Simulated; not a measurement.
**MgCl₂: input, output and frames of a trajectory**

Method: DFT PBE+D3(BJ), scalar-relativistic, plane waves, PAW. Cutoff 420 eV, shifted (0.5, 0.5, 0.0 steps) 2×2×1 k-points, Fermi–Dirac smearing of 0.22 eV. The mesh is coarse. No spin polarisation.

18 atoms, starting at 1.10 times the perfect crystal's volume (space group P-3m1, the cell as given, not relaxed at this level); Nosé–Hoover thermostat at 2600 K, fixed cell; 62 steps of 6 fs. The run is short and not equilibrated. The time step is on the long side.

The run converged.

Time: 2.4 min on 4 threads of Arm Neoverse V2 (shared host), peak memory 0.77 GiB.

Command:
```bash
dft run input.yaml --threads 4 --pin off --max-ram 5120MiB --backend cpu --events-out ev --progress --plain --runs-dir out
```

Input:
```yaml
crystal:
  lattice:
    - [1.8792662865, -3.2549846892, 6.1183242443]
    - [-7.517065146, 0.0, 0.0]
    - [0.0, -6.5099693784, -6.1183242443]
  atoms:
    - { symbol: Mg, position: [0.6666666667, 0.6666666667, 0.6666666667] }
    - { symbol: Mg, position: [0.3333333333, 0.8333333333, 0.3333333333] }
    - { symbol: Mg, position: [0.6666666667, 0.1666666667, 0.6666666667] }
    - { symbol: Mg, position: [0.3333333333, 0.3333333333, 0.3333333333] }
    - { symbol: Mg, position: [0.0, 0.5, 0.0] }
    - { symbol: Mg, position: [0.0, 0.0, 0.0] }
    - { symbol: Cl, position: [0.5977777778, 0.6494444444, 0.3677777778] }
    - { symbol: Cl, position: [0.2644444444, 0.8161111111, 0.0344444444] }
    - { symbol: Cl, position: [0.5977777778, 0.1494444444, 0.3677777778] }
    - { symbol: Cl, position: [0.2644444444, 0.3161111111, 0.0344444444] }
    - { symbol: Cl, position: [0.9311111111, 0.4827777778, 0.7011111111] }
    - { symbol: Cl, position: [0.9311111111, 0.9827777778, 0.7011111111] }
    - { symbol: Cl, position: [0.0688888889, 0.5172222222, 0.2988888889] }
    - { symbol: Cl, position: [0.7355555556, 0.6838888889, 0.9655555556] }
    - { symbol: Cl, position: [0.0688888889, 0.0172222222, 0.2988888889] }
    - { symbol: Cl, position: [0.7355555556, 0.1838888889, 0.9655555556] }
    - { symbol: Cl, position: [0.4022222222, 0.3505555556, 0.6322222222] }
    - { symbol: Cl, position: [0.4022222222, 0.8505555556, 0.6322222222] }
basis:
  ecutwfc: 420
kpoints:
  mp_grid: { grid: [2, 2, 1], shift: [0.5, 0.5, 0.0] }
hamiltonian:
  xc: pbe
  dispersion: d3bj
scf:
  occupations: { method: fermi_dirac, width: 0.2241 }
  lower_state_search: "off"
  convergence: { dr2_threshold: 1.0e-07 }
output:
  forces: true
  stress: true
md:
  timestep: 6.0
  n_steps: 62
  ensemble: nvt_nose_hoover
  temperature: 2600.0
  initial_velocities: maxwell_boltzmann
  seed: 24844
```

Output (its end):
```
...
Harris-Foulkes:  -24527.415873 eV  (|F-HF|=4.72e-9)
Internal energy: -24527.411131 eV  (E = F + TS)
E sigma→0 (E₀):  -24527.413502 eV
Entropy (-TS):   -0.004743 eV (-0.263 meV/atom)
Fermi energy:    4.244883 eV
--- Per-component energies (eV) ---
  E_band       = -2581.817095
  E_kinetic    = 2393.088287
  E_local      = -14946.939805  (includes V_loc(G=0)·N_el)
  E_nonlocal   = 912.987595
  E_hartree    = 5443.436233
  E_xc         = -1462.085887
  E_vxc        = -1691.981702  (∫ρ·V_xc dr)
  E_paw        = -9668.310798  (= ΣΔE_a)
  E_vpaw       = -135.843703  (= ΣTr[D̂ρ^β])
  E_aug_tail   = 0.001068  (compensation charges beyond the density's cutoff)
  E_ewald      = -7195.980804
  E_disp       = -3.607021  (pairwise vdW)
  E_smearing   = -0.004743  (= −TS)
  E_closure    = -0.000000  (closes the sum)
  Σ components = -24527.415873   (vs F -24527.415873, Δ=0.00e0)
--- Forces (eV/Å), atoms counted from 1 ---
  atom   1  Mg     2.74463228     0.37590376    -2.87287945
  atom   2  Mg     0.71137052     0.15395195     0.89600894
  atom   3  Mg    -0.87883129    -1.57502229    -1.13033736
  atom   4  Mg     0.45509875    -0.75863396     1.01918709
  atom   5  Mg    -0.17123906     0.18208659     0.45243510
  atom   6  Mg    -0.04543631     0.95779306     1.18737193
  atom   7  Cl     0.54720126     1.32063075     0.80046692
  atom   8  Cl     0.24120410     0.33829488    -1.51096090
  atom   9  Cl    -0.06984282     0.66755825     0.23565528
  atom  10  Cl     0.19979744    -0.06373895    -1.69577205
  atom  11  Cl     0.03566244     0.39628091    -1.81567297
  atom  12  Cl    -1.89270189    -1.17473148     1.62665425
  atom  13  Cl    -1.26060155     0.56261779    -0.69538652
  atom  14  Cl     0.94696872     0.32007397     1.64887743
  atom  15  Cl    -0.66315313    -2.60935694    -1.55467856
  atom  16  Cl    -0.10727502    -0.68875959     1.50831483
  atom  17  Cl     0.47384304     0.33866674     1.52858574
  atom  18  Cl    -1.26673169     1.25639034     0.37212143
  max |Σ_I F_I| component: 3.42e-5 eV/Å
--- Stress (GPa, compression-positive) ---
       -1.541452      -0.692386       0.148766
       -0.692386       2.072251       0.189113
        0.148766       0.189113      -2.985019
  P = ⅓ Tr σ = -0.8181 GPa (-8.181 kbar)
--- MD trajectory: 62 steps, t = 0.0 → 372.0 fs ---
  final state: T = 2745.7 K   F+E_penalty+E_count = -24527.41587341 eV   E_kin = 6.033377 eV
  conserved energy: peak-to-peak 1.435e-1 eV (7.971e-3 eV/atom) over 372.0 fs
```

Frames along the run (Å, eV/Å; dE is the potential energy from the first frame):

```xyz
18
Lattice="1.879 -3.255 6.118 -7.517 0.000 0.000 0.000 -6.510 -6.118" Properties=species:S:1:pos:R:3:forces:R:3 pbc="T T T" time_fs=0.00 dE_eV=0.0000 T_K=2600
Mg   -3.759   -6.510    0.000    0.000    0.000    0.000
Mg   -5.638   -3.255    0.000    0.000    0.000    0.000
Mg    0.000   -6.510    0.000    0.000    0.000    0.000
Mg   -1.879   -3.255    0.000    0.000    0.000    0.000
Mg   -3.759    0.000    0.000    0.000    0.000    0.000
Mg    0.000    0.000    0.000    0.000    0.000    0.000
Cl   -3.759   -4.340    1.407    0.001    0.006   -0.443
Cl   -5.638   -1.085    1.407    0.001    0.006   -0.443
Cl    0.000   -4.340    1.407    0.001    0.006   -0.443
Cl   -1.879   -1.085    1.407    0.001    0.006   -0.443
Cl   -1.879   -7.595    1.407    0.001    0.006   -0.443
Cl   -5.638   -7.595    1.407    0.001    0.006   -0.443
Cl   -3.759   -2.170   -1.407   -0.001   -0.006    0.443
Cl   -3.759   -8.680   -1.407   -0.001   -0.006    0.443
Cl    0.000   -2.170   -1.407   -0.001   -0.006    0.443
Cl    0.000   -8.680   -1.407   -0.001   -0.006    0.443
Cl   -1.879   -5.425   -1.407   -0.001   -0.006    0.443
Cl   -5.638   -5.425   -1.407   -0.001   -0.006    0.443
18
Lattice="1.879 -3.255 6.118 -7.517 0.000 0.000 0.000 -6.510 -6.118" Properties=species:S:1:pos:R:3:forces:R:3 pbc="T T T" time_fs=36.00 dE_eV=3.7148 T_K=959
Mg   -3.758   -6.699   -0.274    0.894    1.522    0.378
Mg   -5.324   -3.257    0.155   -0.874    0.075    1.170
Mg    0.119   -6.532    0.175    0.313    1.155   -0.616
Mg   -1.605   -3.330    0.247   -0.585   -0.435   -1.709
Mg   -4.384   -0.207   -0.256    1.599   -0.541    0.566
Mg   -0.195    0.380   -0.170   -0.272   -1.665    0.323
Cl   -3.534   -4.130    1.474   -0.668   -1.153    0.147
Cl   -5.750   -1.249    1.446    0.008    0.774   -0.401
Cl   -0.219   -4.456    1.623    1.310   -0.805    0.063
Cl   -1.830   -1.510    1.456   -0.040    2.521    0.522
Cl   -1.606   -7.605    1.083   -2.014   -0.840    0.931
Cl   -5.390   -7.525    1.543   -0.029   -0.287   -1.271
Cl   -3.838   -2.401   -1.283    0.537    1.352   -0.923
Cl   -3.616   -8.577   -1.704   -1.081   -0.151    0.110
Cl   -0.203   -2.026   -1.364    0.530    0.250    0.252
Cl   -0.105   -8.552   -1.412    0.637    0.026   -0.134
Cl   -1.927   -5.387   -1.649   -0.165   -0.095    1.057
Cl   -5.731   -5.092   -1.130   -0.099   -1.705   -0.467
18
Lattice="1.879 -3.255 6.118 -7.517 0.000 0.000 0.000 -6.510 -6.118" Properties=species:S:1:pos:R:3:forces:R:3 pbc="T T T" time_fs=66.00 dE_eV=3.7690 T_K=1103
Mg   -3.486   -6.402   -0.362   -1.129   -1.759    1.238
Mg   -5.339   -3.273    0.598   -0.300   -0.571   -0.426
Mg    0.301   -6.265    0.123   -1.285   -2.776    0.878
Mg   -1.557   -3.577   -0.061   -0.536    1.391    0.822
Mg   -4.333   -0.475   -0.267    0.499    2.473    0.219
Mg   -0.451    0.135   -0.166    0.160    0.291    1.177
Cl   -3.473   -4.221    1.535    0.275   -0.747   -0.237
Cl   -5.854   -1.193    1.383    0.016    0.523    0.233
Cl   -0.135   -4.695    1.768    0.126    0.801   -0.545
Cl   -1.794   -1.275    1.584   -0.049    0.385   -1.035
Cl   -1.865   -7.816    1.024   -0.127    0.317    0.031
Cl   -5.192   -7.532    1.347   -0.676   -0.082   -0.769
Cl   -3.810   -2.341   -1.347   -0.010   -0.737   -0.173
Cl   -3.762   -8.519   -1.900   -0.142   -0.346    1.278
Cl   -0.249   -1.866   -1.260    0.360   -1.252   -0.696
Cl   -0.058   -8.425   -1.428    0.246    0.285   -0.189
Cl   -1.980   -5.360   -1.600    1.226    0.778   -0.469
Cl   -5.769   -5.123   -1.012    1.347    1.026   -1.337
18
Lattice="1.879 -3.255 6.118 -7.517 0.000 0.000 0.000 -6.510 -6.118" Properties=species:S:1:pos:R:3:forces:R:3 pbc="T T T" time_fs=102.00 dE_eV=3.8569 T_K=1414
Mg   -3.522   -6.519   -0.148   -0.094    1.360   -1.865
Mg   -5.525   -3.502    1.033    0.097   -0.068   -0.813
Mg    0.166   -6.802    0.251   -0.030    1.762    0.170
Mg   -1.777   -3.282   -0.188   -0.658    0.017    0.042
Mg   -4.049   -0.010   -0.288   -0.580   -1.664   -1.433
Mg   -0.557   -0.030    0.140    2.368    0.546   -1.983
Cl   -3.342   -4.564    1.547   -0.157    0.376   -0.234
Cl   -5.941   -0.997    1.332    0.596   -0.688   -0.153
Cl    0.069   -4.808    1.793   -0.021    0.219   -0.523
Cl   -1.876   -0.875    1.568   -1.819   -0.937    0.841
Cl   -2.195   -8.006    1.022    1.541    1.302    1.606
Cl   -5.196   -7.596    0.896   -1.820   -0.734    1.848
Cl   -3.764   -2.321   -1.421    0.188    0.973    1.032
Cl   -3.983   -8.561   -1.788    0.846   -0.344    0.223
Cl   -0.187   -1.990   -1.313    0.092    0.135    0.168
Cl    0.079   -8.225   -1.480   -0.383   -1.381   -0.282
Cl   -1.774   -5.207   -1.583   -0.082   -0.638    0.678
Cl   -5.559   -5.017   -1.123   -0.084   -0.234    0.680
18
Lattice="1.879 -3.255 6.118 -7.517 0.000 0.000 0.000 -6.510 -6.118" Properties=species:S:1:pos:R:3:forces:R:3 pbc="T T T" time_fs=138.00 dE_eV=3.6929 T_K=1776
Mg   -3.723   -6.348   -0.471    1.136   -0.701    0.610
Mg   -5.545   -3.703    1.059    0.820    0.642   -0.644
Mg   -0.158   -6.855    0.391   -0.441    0.273   -0.605
Mg   -2.136   -2.861   -0.123    1.651   -0.910    1.043
Mg   -3.898    0.146   -0.702    0.876    0.866    1.442
Mg    0.054   -0.090   -0.156   -0.921   -0.198    0.001
Cl   -3.242   -4.822    1.480   -0.675    1.294    0.035
Cl   -5.838   -0.998    1.246    0.464   -1.103    0.458
Cl    0.176   -4.872    1.705   -0.628    0.175    0.511
Cl   -2.350   -0.679    1.587    0.817   -1.135   -1.277
Cl   -2.141   -7.873    1.331    0.037    0.494   -1.018
Cl   -5.595   -7.752    0.960    0.393    0.412    0.904
Cl   -3.759   -2.012   -1.281   -1.168   -0.377   -1.405
Cl   -3.974   -8.720   -1.573    0.295    0.496   -0.937
Cl   -0.094   -2.189   -1.366   -0.424    0.262    0.507
Cl    0.107   -8.399   -1.602   -0.753   -0.569    0.277
Cl   -1.529   -5.211   -1.404   -0.604   -0.436    0.612
Cl   -5.334   -4.939   -1.080   -0.874    0.513   -0.514
18
Lattice="1.879 -3.255 6.118 -7.517 0.000 0.000 0.000 -6.510 -6.118" Properties=species:S:1:pos:R:3:forces:R:3 pbc="T T T" time_fs=168.00 dE_eV=5.0940 T_K=1349
Mg   -3.556   -6.310   -0.674   -0.735   -0.254    0.807
Mg   -5.269   -3.616    0.823   -1.157    0.337    0.235
Mg   -0.533   -6.604    0.365    3.236   -0.711    0.863
Mg   -2.035   -2.761    0.199   -0.174   -0.333   -0.498
Mg   -3.567    0.392   -0.662   -1.975   -1.635    1.940
Mg    0.344   -0.316   -0.401   -0.580    1.000    1.402
Cl   -3.313   -4.731    1.427    0.033    1.025    0.301
Cl   -5.655   -1.274    1.264   -0.718   -0.121    0.448
Cl    0.113   -4.882    1.745    0.660    1.478    0.223
Cl   -2.583   -0.760    1.293    1.178   -0.380    0.413
Cl   -2.097   -7.634    1.462   -1.336   -1.053   -0.386
Cl   -5.870   -7.796    1.314    0.038   -0.326   -1.067
Cl   -3.965   -1.809   -1.399    0.587   -0.939   -0.157
Cl   -3.837   -8.740   -1.598    0.372    1.170   -0.470
Cl   -0.116   -2.323   -1.296   -0.654   -0.451    0.044
Cl   -0.015   -8.728   -1.722    2.189    1.275   -1.049
Cl   -1.465   -5.320   -1.113   -0.856    0.758   -2.096
Cl   -5.311   -4.808   -1.138   -0.108   -0.839   -0.953
18
Lattice="1.879 -3.255 6.118 -7.517 0.000 0.000 0.000 -6.510 -6.118" Properties=species:S:1:pos:R:3:forces:R:3 pbc="T T T" time_fs=204.00 dE_eV=4.6466 T_K=1820
Mg   -3.562   -6.413   -0.554   -0.048    0.635    0.252
Mg   -5.385   -3.531    0.459   -0.391    0.252   -0.629
Mg    0.082   -6.499    0.562   -1.758    1.603   -1.073
Mg   -1.863   -3.015    0.362   -0.155   -0.571   -0.279
Mg   -3.631    0.404   -0.169   -0.126   -0.368   -1.778
Mg    0.395   -0.234   -0.236   -0.630   -0.126   -0.353
Cl   -3.399   -4.319    1.452   -0.516   -0.623    0.296
Cl   -5.648   -1.521    1.460   -0.784    1.757   -0.169
Cl    0.208   -4.476    1.837    0.111   -0.306   -0.831
Cl   -2.487   -0.958    1.170    1.235   -0.025    1.339
Cl   -2.338   -7.565    1.417    0.329   -0.064   -0.764
Cl   -6.175   -7.959    1.475    1.689   -1.368    0.129
Cl   -4.096   -1.861   -1.602    0.065    0.127    0.889
Cl   -3.583   -8.460   -1.739   -0.416   -0.461    0.760
Cl   -0.297   -2.524   -1.153    1.096    1.210   -0.319
Cl    0.184   -8.899   -1.944   -0.108    0.332    1.846
Cl   -1.570   -5.344   -1.213    0.275   -0.532    0.217
Cl   -5.359   -4.870   -1.452    0.133   -1.470    0.467
18
Lattice="1.879 -3.255 6.118 -7.517 0.000 0.000 0.000 -6.510 -6.118" Properties=species:S:1:pos:R:3:forces:R:3 pbc="T T T" time_fs=234.00 dE_eV=4.5641 T_K=2172
Mg   -3.680   -6.330   -0.327    0.461    0.091   -0.401
Mg   -5.666   -3.370   -0.097    0.850    1.476    0.106
Mg    0.389   -6.158    0.589   -0.435   -1.540   -0.475
Mg   -1.714   -3.558    0.318   -0.292    1.052    0.240
Mg   -3.793    0.205   -0.262    0.835   -0.569    0.076
Mg    0.192   -0.141   -0.132   -0.715   -0.058    0.161
Cl   -3.600   -4.064    1.544   -0.849   -0.922   -0.770
Cl   -5.860   -1.282    1.594    0.232    0.644   -1.452
Cl    0.336   -4.132    1.742   -0.265   -1.020   -0.453
Cl   -2.101   -1.096    1.432   -0.251   -0.358   -0.991
Cl   -2.491   -7.554    1.188    0.973   -0.293    1.008
Cl   -6.164   -8.295    1.521    0.192    2.106   -0.383
Cl   -4.177   -1.905   -1.573   -0.070   -0.187    0.625
Cl   -3.450   -8.280   -1.700   -0.663   -0.861    0.151
Cl   -0.236   -2.430   -1.085    0.610    0.241   -0.804
Cl    0.390   -8.947   -1.739   -0.334    0.007    1.200
Cl   -1.621   -5.423   -1.350    0.350    0.242    0.927
Cl   -5.375   -5.303   -1.636   -0.628   -0.052    1.233
18
Lattice="1.879 -3.255 6.118 -7.517 0.000 0.000 0.000 -6.510 -6.118" Properties=species:S:1:pos:R:3:forces:R:3 pbc="T T T" time_fs=270.00 dE_eV=4.7415 T_K=2456
Mg   -3.649   -6.198   -0.186    0.199   -1.031   -0.149
Mg   -5.748   -2.817   -0.436   -0.395   -1.290    2.525
Mg    0.540   -6.252    0.354   -0.636   -0.771    0.016
Mg   -1.681   -3.737    0.410   -0.422    1.302    0.205
Mg   -3.673   -0.114   -0.324   -0.157    2.000    0.686
Mg   -0.206   -0.206    0.166    0.022    0.168   -0.306
Cl   -4.069   -4.042    1.418    1.133   -0.617   -1.132
Cl   -6.017   -0.803    1.349    2.610   -1.137    0.286
Cl    0.419   -4.020    1.458   -0.358   -1.046   -0.061
Cl   -1.682   -1.401    1.493   -1.491   -0.597   -0.168
Cl   -2.375   -7.613    1.194    0.853    0.155    0.870
Cl   -6.061   -8.087    1.572   -0.034    1.723    0.572
Cl   -4.128   -1.974   -1.519    1.891   -0.086   -1.689
Cl   -3.458   -8.340   -1.590    0.026   -0.706   -0.007
Cl   -0.111   -2.184   -1.339   -1.331   -0.180   -1.110
Cl    0.398   -8.922   -1.256   -1.913    0.604   -1.348
Cl   -1.577   -5.461   -1.260    0.091    0.537    0.483
Cl   -5.587   -5.886   -1.508   -0.086    0.972    0.326
18
Lattice="1.879 -3.255 6.118 -7.517 0.000 0.000 0.000 -6.510 -6.118" Properties=species:S:1:pos:R:3:forces:R:3 pbc="T T T" time_fs=306.00 dE_eV=4.9872 T_K=2765
Mg   -3.550   -6.496   -0.157   -0.742   -0.318   -0.099
Mg   -5.827   -2.680    0.025    0.261   -0.314   -1.623
Mg    0.139   -6.756    0.148    0.162    1.002    0.965
Mg   -1.894   -3.565    0.430   -0.244   -0.768   -1.331
Mg   -3.745    0.243   -0.132   -0.952   -1.015   -0.139
Mg   -0.444   -0.189    0.340    0.736    0.197   -0.622
Cl   -4.202   -4.241    0.928    1.254   -0.180    0.315
Cl   -5.519   -0.573    1.063   -1.345   -1.127    1.253
Cl    0.347   -4.241    1.163   -0.522    0.168    0.564
Cl   -1.703   -1.771    1.596   -0.098    2.555    1.103
Cl   -1.935   -7.661    1.512    0.063    0.373   -0.247
Cl   -5.884   -7.355    1.885    0.189   -1.227   -0.849
Cl   -3.607   -2.031   -1.804   -0.715    0.243    1.369
Cl   -3.494   -8.618   -1.475   -0.476    0.828   -0.500
Cl   -0.305   -1.958   -1.836    0.985    0.338    2.218
Cl   -0.094   -8.710   -1.108    1.586   -0.353   -0.950
Cl   -1.514   -5.337   -0.989   -0.858   -0.825   -1.063
Cl   -5.720   -6.155   -1.384    0.715    0.423   -0.364
18
Lattice="1.879 -3.255 6.118 -7.517 0.000 0.000 0.000 -6.510 -6.118" Properties=species:S:1:pos:R:3:forces:R:3 pbc="T T T" time_fs=336.00 dE_eV=6.5769 T_K=2277
Mg   -3.719   -6.858   -0.153   -1.030    1.587    0.513
Mg   -5.807   -2.693   -0.085   -0.082   -0.907   -0.751
Mg   -0.305   -6.777    0.313    3.075    1.859   -0.541
Mg   -2.137   -3.464    0.078    1.259    1.564   -0.128
Mg   -3.900    0.399   -0.110    0.237   -1.415    0.517
Mg   -0.460    0.004    0.161    0.320   -0.757    0.154
Cl   -4.053   -4.466    0.559   -1.127    0.473    1.266
Cl   -5.331   -0.748    1.206   -1.242   -0.804    0.752
Cl    0.165   -4.411    1.043    0.145    1.389    0.256
Cl   -1.845   -1.582    1.924    0.499    0.620   -1.651
Cl   -1.585   -7.658    1.795   -1.860   -1.047    0.449
Cl   -5.622   -7.045    2.042    0.120   -1.458   -1.632
Cl   -3.314   -2.048   -1.725   -0.979    0.048    1.151
Cl   -3.658   -8.710   -1.512   -0.443   -0.296   -0.271
Cl   -0.234   -1.693   -1.755    1.157    0.154    2.028
Cl   -0.244   -8.632   -1.197    1.336    0.040   -0.489
Cl   -1.645   -5.468   -1.040   -0.811   -1.085   -1.579
Cl   -5.574   -6.227   -1.481   -0.574    0.036   -0.043
18
Lattice="1.879 -3.255 6.118 -7.517 0.000 0.000 0.000 -6.510 -6.118" Properties=species:S:1:pos:R:3:forces:R:3 pbc="T T T" time_fs=372.00 dE_eV=6.3277 T_K=2746
Mg   -4.187   -6.814    0.007    2.745    0.376   -2.873
Mg   -5.750   -3.073   -0.466    0.711    0.154    0.896
Mg    0.129   -6.296    0.415   -0.879   -1.575   -1.130
Mg   -1.930   -2.882   -0.051    0.455   -0.759    1.019
Mg   -3.834    0.159    0.026   -0.171    0.182    0.452
Mg   -0.357    0.122    0.172   -0.045    0.958    1.187
Cl   -4.039   -4.485    0.451    0.547    1.321    0.800
Cl   -5.568   -1.292    1.619    0.241    0.338   -1.511
Cl   -0.041   -4.113    0.994   -0.070    0.668    0.236
Cl   -1.880   -1.134    1.815    0.200   -0.064   -1.696
Cl   -1.534   -7.832    2.075    0.036    0.396   -1.816
Cl   -5.305   -7.104    1.780   -1.893   -1.175    1.627
Cl   -3.362   -1.920   -1.448   -1.261    0.563   -0.695
Cl   -3.959   -8.846   -1.574    0.947    0.320    1.649
Cl    0.178   -1.501   -1.196   -0.663   -2.609   -1.555
Cl   -0.078   -8.620   -1.417   -0.107   -0.689    1.508
Cl   -1.975   -6.019   -1.518    0.474    0.339    1.529
Cl   -5.648   -6.236   -1.652   -1.267    1.256    0.372
```